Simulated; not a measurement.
# Ge vacancy in EuAl2Ge2

Level of theory: PBE, collinear spin, scalar-relativistic; plane waves to 420 eV (PAW set soft_2), k-mesh 3×3×3.

The relaxed host crystal (no gap at this level of theory):

```
Eu Al Ge
1.0
     4.25672    0.00000    0.00000
    -2.12836    3.68643    0.00000
     0.00000    0.00000    7.12448
Eu Al Ge
1 2 2
Direct
  0.00000 0.00000 0.00000
  0.33333 0.66667 0.63172
  0.66667 0.33333 0.36828
  0.33333 0.66667 0.26282
  0.66667 0.33333 0.73718
```

Supercell of 20 atoms, rows of the matrix [[0,0,1],[-2,0,0],[0,-2,0]] times the cell vectors; Ge vacancy at (0.333, 0.667, 0.263) in fractions of the cell above. Atoms are relaxed at the host's cell, from a start shaken by 0.03 Å near the defect. The cell loses 1 of its 8 Ge, so this is a heavily defective crystal.

Distances from the empty Ge site (Å), by shell of the perfect crystal:

```
shell      perfect crystal    relaxed, charge 0
 4 Al  2.58 (2.57 to 2.63)  2.45 (2.40 to 2.46)
 3 Eu                 3.09                 3.08
```

```
charge  moment of the cell (μB)  gap of the cell on the mesh (eV)
     0                    27.81                              0.00
```

At charge 0 the unpaired electrons sit on atoms with moments (μB): 4 Eu of 6.74.

Formation energy of the neutral defect: 2.01 eV, taking atoms from and to the elements' standard states (no corrections for gases), so it belongs to those chemical potentials alone.

Relaxed cell at charge 0:

```
EuAl2Ge2 V_Ge charge 0
1.0
     0.0000    0.0000    7.1245
    -8.5134    0.0000    0.0000
     4.2567   -7.3729    0.0000
Eu Al Ge
4 8 7
Direct
  0.0062 0.5000 0.9994
  0.0062 0.4999 0.5004
  0.0063 0.9990 0.9995
  0.0013 0.9998 0.4998
  0.6013 0.3331 0.1664
  0.6339 0.3333 0.6665
  0.6338 0.8329 0.1663
  0.6338 0.8329 0.6665
  0.3647 0.1732 0.3263
  0.3648 0.1731 0.8467
  0.3648 0.6526 0.3263
  0.3710 0.6664 0.8332
  0.2685 0.3341 0.6671
  0.2684 0.8323 0.1654
  0.2684 0.8324 0.6669
  0.7374 0.1691 0.3303
  0.7375 0.1691 0.8387
  0.7376 0.6607 0.3303
  0.7437 0.6664 0.8331
```

Caveats: 4f shell without a U, which puts 4f levels too near the Fermi level; open f or d shells may hold a state above the lowest; small supercell, so energies and levels can be off by tenths of an eV; one random start near the defect, so other minima are possible.

Wall times, where recorded: PBE single point (20 atoms), 9 s; PBE cell relaxation (5 atoms), 10 s; PBE relaxation (19 atoms), 1.7 min. They ran on 8 threads of Intel Xeon 6975P-C (Granite Rapids). Launch command: `dft run input.yaml --threads 8 --pin off --max-ram 14336MiB --backend cpu --events-out ev --progress --plain --runs-dir out`. Each time covers all that its run computed. The machines were shared, and the program was a development build.
